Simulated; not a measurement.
A plane-wave DFT run (scalar-relativistic PAW potentials unless the input names others): input and command.

```yaml
crystal:
  lattice:
    - [3.6828283915, 0.0, 0.0]
    - [-1.8414141958, 3.1894229448, 0.0]
    - [0.0, 0.0, 15.2199330298]
  atoms:
    - { symbol: Ga, position: [0.3333333333, 0.6666666667, 0.1710668028] }
    - { symbol: Ga, position: [0.6666666667, 0.3333333333, 0.6710668028] }
    - { symbol: Ga, position: [0.3333333333, 0.6666666667, 0.3289331972] }
    - { symbol: Ga, position: [0.6666666667, 0.3333333333, 0.8289331972] }
    - { symbol: Se, position: [0.3333333333, 0.6666666667, 0.5925789015] }
    - { symbol: Se, position: [0.6666666667, 0.3333333333, 0.0925789015] }
    - { symbol: Se, position: [0.3333333333, 0.6666666667, 0.9074210985] }
    - { symbol: Se, position: [0.6666666667, 0.3333333333, 0.4074210985] }
basis:
  ecutwfc: 420
kpoints:
  mp_grid: { grid: [12, 12, 2] }
hamiltonian:
  xc: pbe
  dispersion: d3bj
scf:
  OCCUPATIONS: { method: gaussian, width: 0.02 }
  max_iter: 80
output:
  forces: true
  eigenvalues: true
  stress: true
```

```bash
dft run input.yaml --threads 2 --pin off --max-ram 5120MiB --backend cpu --events-out ev --progress --plain --runs-dir out
```

Problem. Will this input run?

Solution. The program refuses it, because of a misspelt key (the key scf.occupations typed as OCCUPATIONS). With the key spelt rightly it is accepted.

Abridged log:
```
Error: YAML parse error: error: line 23 column 3: unknown field `OCCUPATIONS`, expected one of max_iter, algorithm, n_extra_bands, self_checks, convergence, lower_state_search, omitted_lower_state_checks, lower_solution_reach, mixing, occupations, eigensolver, initial_density, exx
  --> <input>:23:3
   |
21 |   dispersion: d3bj
22 | scf:
23 |   OCCUPATIONS: { method: gaussian, width: 0.02 }
   |   ^ unknown field `OCCUPATIONS`, expected one of max_iter, algorithm, n_extra_bands, self_checks, convergence, lower_state_search, omitted_lower_state_checks, lower_solution_reach, mixing, occupations, eigensolver, initial_density, exx
24 |   max_iter: 80
25 | output:
   |
```